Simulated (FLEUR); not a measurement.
# DyAs (Fm-3m) in FLEUR: single point with PBE

Aim: the single point of DyAs with PBE.

Everything below comes from runs of FLEUR MaX-R8.1 (later development tree). Logs are shortened: lines on timing, memory, paths and dates and some standing lists are left out, and cuts for length are marked.

## 1. The structure

Symmetry: Fm-3m, No. 225, cubic system. Conventional cell: a = 5.780 Å, b = 5.780 Å, c = 5.780 Å, α = 90.00°, β = 90.00°, γ = 90.00°. Around Dy (site symmetry m-3m) lie 6 As at 2.89 Å. As (site symmetry m-3m) is surrounded by 6 Dy at 2.89 Å.

## 2. Single point, PBE, collinear spin, ferromagnetic start

Contents of inp.xml:

```xml
<?xml version="1.0" encoding="UTF-8" standalone="no"?>
<fleurInput fleurInputVersion="0.39">
   <comment>
      DyAs                                                                                                
   </comment>
   <calculationSetup>
      <cutoffs Kmax="4.36" Gmax="13.5" GmaxXC="13.5" numbands="0"/>
      <scfLoop itmax="60" minDistance="0.00001" maxIterBroyd="15" imix="Anderson" alpha="0.05" precondParam="0.0" spinf="2.0" sdNocoIR="T"/>
      <coreElectrons ctail="T" frcor="F" kcrel="0" coretail_lmax="0"/>
      <xcFunctional name="pbe" relativisticCorrections="F"/>
      <magnetism jspins="2"/>
      <soc l_soc="F" theta="0.0" phi="0.0" spav="F"/>
      <expertModes spex="0" secvar="F"/>
      <geometryOptimization l_f="T" forcealpha="1.0" forcemix="BFGS" epsdisp="0.0005" epsforce="0.0002"/>
      <ldaU l_linMix="F" mixParam="0.05" spinf="1.0"/>
   </calculationSetup>
   <cell>
      <bzIntegration valenceElectrons="41.0" mode="hist" fermiSmearingEnergy="0.00183747">
         <kPointListSelection listName="default-1"/>
         <!-- k-points included here -->
         <xi:include xmlns:xi="http://www.w3.org/2001/XInclude" href="kpts.xml"> </xi:include>
      </bzIntegration>
      <!-- symmetry operations included here -->
      <xi:include xmlns:xi="http://www.w3.org/2001/XInclude" href="sym.xml"> </xi:include>
      <bulkLattice scale="1.0">
         <bravaisMatrix>
            <row-1>    0.0000000000000000     5.4613085000939998     5.4613085000939998</row-1>
            <row-2>    5.4613085000939998     0.0000000000000000     5.4613085000939998</row-2>
            <row-3>    5.4613085000939998     5.4613085000939998     0.0000000000000000</row-3>
         </bravaisMatrix>
      </bulkLattice>
   </cell>
   <atomSpecies>
      <species name="Dysprosium6.501" element="Dy" atomicNumber="66">
         <mtSphere radius="2.65" gridPoints="879" logIncrement="0.015"/>
         <atomicCutoffs lmax="10" lnonsphr="10"/>
         <electronConfig flipSpins="F">
            <coreConfig>(1s1/2) (2s1/2) (2p1/2) (2p3/2) (3s1/2) (3p1/2) (3p3/2) (4s1/2) (3d3/2) (3d5/2) (4p1/2) (4p3/2) (4d3/2) (4d5/2)</coreConfig>
            <valenceConfig>(5s1/2) (5p1/2) (5p3/2) (6s1/2) (4f5/2) (4f7/2)</valenceConfig>
            <stateOccupation state="(4f5/2)" spinUp="3.0" spinDown="1.2857142857143"/>
            <stateOccupation state="(4f7/2)" spinUp="4.0" spinDown="1.7142857142857"/>
         </electronConfig>
         <energyParameters s="6" p="5" d="5" f="4"/>
         <lo type="SCLO" l="0" n="5" eDeriv="0"/>
         <lo type="HELO" l="1" n="6" eDeriv="0"/>
         <lo type="HELO" l="1" n="6" eDeriv="1"/>
         <lo type="SCLO" l="2" n="5" eDeriv="2"/>
         <lo type="SCLO" l="3" n="4" eDeriv="2"/>
      </species>
      <species name="Arsenic (As)" element="As" atomicNumber="33">
         <mtSphere radius="2.25" gridPoints="767" logIncrement="0.016"/>
         <atomicCutoffs lmax="9" lnonsphr="9"/>
         <electronConfig flipSpins="F">
            <coreConfig>(1s1/2) (2s1/2) (2p1/2) (2p3/2) (3s1/2)</coreConfig>
            <valenceConfig>(3p1/2) (3p3/2) (4s1/2) (3d3/2) (3d5/2) (4p1/2) (4p3/2)</valenceConfig>
            <stateOccupation state="(4p1/2)" spinUp="0.500000" spinDown="0.500000"/>
            <stateOccupation state="(4p3/2)" spinUp="1.000000" spinDown="1.000000"/>
         </electronConfig>
         <energyParameters s="4" p="4" d="3" f="4"/>
         <lo type="SCLO" l="1" n="3" eDeriv="0"/>
         <lo type="SCLO" l="1" n="3" eDeriv="1"/>
         <lo type="HELO" l="2" n="4" eDeriv="0"/>
         <lo type="HELO" l="2" n="4" eDeriv="1"/>
         <lo type="SCLO" l="0" n="4" eDeriv="2"/>
         <lo type="SCLO" l="3" n="4" eDeriv="2"/>
      </species>
   </atomSpecies>
   <atomGroups>
      <atomGroup species="Dysprosium6.501">
         <relPos label="                   1">.0000000000 .0000000000 .0000000000</relPos>
         <force calculate="T" relaxXYZ="TTT"/>
      </atomGroup>
      <atomGroup species="Arsenic (As)">
         <relPos label="                   2">1.000/2.000 1.000/2.000 1.000/2.000</relPos>
         <force calculate="T" relaxXYZ="TTT"/>
      </atomGroup>
   </atomGroups>
   <output dos="F" band="F" slice="F">
      <checks vchk="F" cdinf="F"/>
      <bandDOS minEnergy="-.5*Htr" maxEnergy="0.5*Htr" sigma="0.015" storeEVData="T"/>
      <vacuumDOS vacdos="F" integ="F" star="F" nstars="0" locx1="0.0" locy1="0.0" locx2="0.0" locy2="0.0" nstm="0" tworkf="0.0"/>
      <unfoldingBand unfoldBand="F" supercellX="1" supercellY="1" supercellZ="1"/>
      <plotting iplot="0" polar="F">
         <plot TwoD="T" vec1="  1.0  0.0  0.0" vec2="  0.0  1.0  0.0" vec3="  0.0  0.0  1.0" zero="  0.0  0.0  0.0" file="plot"/>
      </plotting>
      <chargeDensitySlicing numkpt="0" minEigenval="0.0" maxEigenval="0.0" nnne="0" pallst="F"/>
      <specialOutput eonly="F"/>
      <moessbauerParams electricFieldGradient="T" isomerShift="T" coreHyperfine="T" valenceHyperfine="T"/>
      <magneticCircularDichroism mcd="F" energyLo="-10.0" energyUp="0.0"/>
   </output>
  <!-- We include the file relax.xml here to enable relaxations (see documentation) -->
  <xi:include xmlns:xi="http://www.w3.org/2001/XInclude" href="relax.xml"> <xi:fallback/> </xi:include>
</fleurInput>
```

Contents of crystal.txt:

```
DyAs
&input cartesian=F /
0.0000000000  2.8900000000  2.8900000000
2.8900000000  0.0000000000  2.8900000000
2.8900000000  2.8900000000  0.0000000000
1.8897261246
1.0 1.0 1.0

2
66 0.0000000000  0.0000000000  0.0000000000 : 6.501
33 0.5000000000  0.5000000000  0.5000000000

&kpt div1=8 div2=8 div3=8 gamma=T /
```

Potentials or basis: all-electron, FLAPW.

On the command line:

```
> inpgen -f crystal.txt -profile fastHighL
> # inp.xml edited to the form shown
> fleur_MPI
```

What it wrote:

```text
Welcome to FLEUR        (www.flapw.de)
      MaX-Release 8.1          (www.max-centre.eu)

 ========== k-point set info ==========
 Selected k-point list: default-1
 k-point list type: mesh
 8 x 8 x 8
 Number of k points: 29

 ------------Calculation Setup---------------------------
 Number of MPI-tasks      :            1
 Number of PE/node        :            1
 Number of OMP-threads    :            1
 Most efficient MPI parallelization for:
           1          29
 Additional eigenvalue parallelization possible
 Number of basis functions:          553
 Approximate size of matrices (H+S) per k-point:         0.005 GB
 --------------------------------------------------------
 Iteration:     1   Distance:      72.92044769 me/bohr^3
 Iteration:     2   Distance:      41.64253020 me/bohr^3
 Iteration:     3   Distance:      17.23901183 me/bohr^3
 Iteration:     4   Distance:      11.99495659 me/bohr^3
 Iteration:     5   Distance:       3.51728077 me/bohr^3
 Iteration:     6   Distance:       2.96542023 me/bohr^3
 Iteration:     7   Distance:       4.38496918 me/bohr^3
 Iteration:     8   Distance:       7.30116998 me/bohr^3
 Iteration:     9   Distance:       2.54769148 me/bohr^3
 Iteration:    10   Distance:       2.52585062 me/bohr^3
[... 18 lines left out ...]
 Iteration:    29   Distance:       0.00101882 me/bohr^3
 Iteration:    30   Distance:       0.00102688 me/bohr^3
 Iteration:    31   Distance:       0.00103675 me/bohr^3
 Iteration:    32   Distance:       0.00093553 me/bohr^3
 Iteration:    33   Distance:       0.00029550 me/bohr^3
 Iteration:    34   Distance:       0.00009883 me/bohr^3
 Iteration:    35   Distance:       0.00004935 me/bohr^3
 Iteration:    36   Distance:       0.00003294 me/bohr^3
 Iteration:    37   Distance:       0.00001135 me/bohr^3
 Iteration:    38   Distance:       0.00000309 me/bohr^3

 ********************************************************************
 Run finished successfully
 Stop message:
   Structural relaxation: Done
 ********************************************************************
```

Wall time 4.7 min (1 thread of Intel Xeon 6975P-C (Granite Rapids), shared host); peak memory 0.09 GiB.

Results:

* Free energy: -392648.7447 eV
* Band gap on the k mesh: none (metal or under the smearing width)
* Net moment: 4.92 μB per cell
* Site moments: Dy +4.83; As +0.02 μB
* Valence electrons inside the program's atomic spheres: Dy 17.86; As 19.20 (radii Dy 2.65, As 2.25 bohr)

Core levels (eV from the Fermi level):
| atom | levels |
| --- | --- |
| 1 Dy | 1s1/2 -53602.0, 2s1/2 -8920.7, 2p1/2 -8483.2, 2p3/2 -7682.9, 3s1/2 -1986.7, 3p1/2 -1796.0, 3p3/2 -1629.9, 4s1/2 -394.6, 3d3/2 -1302.3, 3d5/2 -1266.0, 4p1/2 -319.4, 4p3/2 -282.1, 4d3/2 -158.3, 4d5/2 -151.5 |
| 2 As | 1s1/2 -11709.8, 2s1/2 -1479.9, 2p1/2 -1321.5, 2p3/2 -1284.9, 3s1/2 -183.9 |

Caveat: the magnetic or orbital state may not be the lowest; spin-orbit coupling is left out, which moves the levels of the heavy elements; without U or exact exchange the f levels are misplaced, which can close gaps and shift moments and volumes.
